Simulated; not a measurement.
Debugging relaxations under a series of pressures of MnAu, space group P4/mmm (unnamed code through its Python package).

`compress_mnau.py`
```python
"""Volume and enthalpy of MnAu against pressure."""

import dft
import numpy as np
import pandas as pd

def edges_and_angles(cell):
    cell = np.asarray(cell)
    a, b, c = np.linalg.norm(cell, axis=1)
    cosines = cell[1] @ cell[2] / (b * c), cell[0] @ cell[2] / (a * c), cell[0] @ cell[1] / (a * b)
    return (a, b, c, *np.degrees(np.arccos(cosines)))

vectors = np.array([
    [3.188725, 0.0, 0.0],
    [0.0, 3.188725, 0.0],
    [0.0, 0.0, 3.309863],
])
system = (
    dft.Lattice.of(vectors)
    .atom("Mn", [0.5, 0.5, 0.5])
    .atom("Au", [0.688163, 0.5, 0.5])
    .moments(Mn=2.8)
)

job = (
    system.calculation()
    .kpoints(10, 10, 10)
    .functional("r2SCAN")
    .occupations("Gaussian")
    .pseudopotentials("paw")
    .spin("collinear")
    .basis(550)
    .scf(max_iterations=90)
)

# H = F + PV, with 1 GPa A^3 = 1/160.21766 eV
rows = []
for pressure in [-2, 0, 2, 5, 10]:
    done = job.relax(cell=True, pressure=pressure, force_tolerance=0.02, max_steps=30).run(threads=1, pin="off")
    cell = done.lattice.cell_ang
    n_atoms = len(done.lattice.sites)
    volume = abs(np.linalg.det(cell)) / n_atoms
    enthalpy = done.report["free_energy_ev"] / n_atoms + pressure * volume / 160.21766
    rows.append((pressure, volume, enthalpy, *edges_and_angles(cell)))
    print(f"{pressure} GPa done: {volume:.4f} A^3/atom")

table = pd.DataFrame(rows, columns=["P_GPa", "V_A3_atom", "H_eV_atom", "a", "b", "c", "alpha", "beta", "gamma"])
print(table.round(4).to_string(index=False))
p, v = np.array([row[0] for row in rows], float), np.array([row[1] for row in rows])
print("mean bulk modulus between rows (GPa):", np.round(-np.diff(p) / np.diff(np.log(v)), 1))
```

```console
$ python compress_mnau.py
Traceback (most recent call last):
  File "compress_mnau.py", line 39, in <module>
    done = job.relax(cell=True, pressure=pressure, force_tolerance=0.02, max_steps=30).run(threads=1, pin="off")
  ...
dft.NonConvergedError: refused after 16 iterations: one_centre_occupation = 3.18e0 (threshold 2.00e0); read on the Mn atom at site 0 (counted from 0), in its partial waves of l = 1. The loop had accepted its state. The figure is how many electrons the atom's PAW partial-wave expansion lays in one spin orbital inside its sphere. Of a state that the partial waves describe, at an atom whose sphere does not reach far into another's, it is at most what a level can hold: about one, and more with the corrected tetrahedra; the threshold leaves room over one. Most likely the run has filled a ghost state, a level that the dataset's projectors bind and the atom lacks (a dataset that is sound under one functional can have one under another), or spheres, of atoms or of an atom and its images, overlap so deeply that the expansion counts electrons twice. The SCF's residuals do not see that, and the energy, the forces and the levels can be wrong by many eV: no result is given. To try: another dataset for the element (`hamiltonian.pseudopotentials`: `source: dft` if the run read another table, another `kind`, or another file under `paw`); where atoms stand so close that spheres overlap [...]
```
(Library frames cut from the traceback.)

Why does it end like this?

The fault: two atoms almost overlap. Mended:

```diff
--- before
+++ after
@@ -20,3 +20,3 @@
     .atom("Mn", [0.5, 0.5, 0.5])
-    .atom("Au", [0.688163, 0.5, 0.5])
+    .atom("Au", [0.0, 0.0, 0.0])
     .moments(Mn=2.8)
```

The mended script runs so:

Running `python compress_mnau.py` prints:
```text
-2 GPa done: 16.8100 A^3/atom
0 GPa done: 16.5278 A^3/atom
2 GPa done: 16.2740 A^3/atom
5 GPa done: 15.9391 A^3/atom
10 GPa done: 15.4699 A^3/atom
 P_GPa  V_A3_atom  H_eV_atom      a      b      c  alpha  beta  gamma
    -2    16.8100 -8534.2527 3.2271 3.2271 3.2284   90.0  90.0   90.0
     0    16.5278 -8534.0447 3.2086 3.2086 3.2108   90.0  90.0   90.0
     2    16.2740 -8533.8400 3.1912 3.1912 3.1960   90.0  90.0   90.0
     5    15.9391 -8533.5385 3.1698 3.1698 3.1728   90.0  90.0   90.0
    10    15.4699 -8533.0487 3.1392 3.1392 3.1397   90.0  90.0   90.0
mean bulk modulus between rows (GPa): [118.1 129.3 144.3 167.3]
```

Notes:
- Total energies depend on the potentials; only differences at equal settings carry meaning.
- Other magnetic orders than the one started from may lie lower.
- At a fixed pressure a relaxation lowers the enthalpy F + PV, while F alone can rise.
- The cell relaxed to the group Pm-3m; tensors and edges are in the axes of the typed cell.
- Spin-orbit coupling, which matters for elements this heavy, is left out.
- r2SCAN tends to overestimate the moments of itinerant magnets.
- The structure comes from a database of computed cells and needn't be a stable or known phase.
- Symmetry holds the cell in this phase, whether or not it is the stable one at each pressure.
- It ran for 20 min on 1 thread of Arm Neoverse V1 (shared host), peak memory 0.69 GiB.
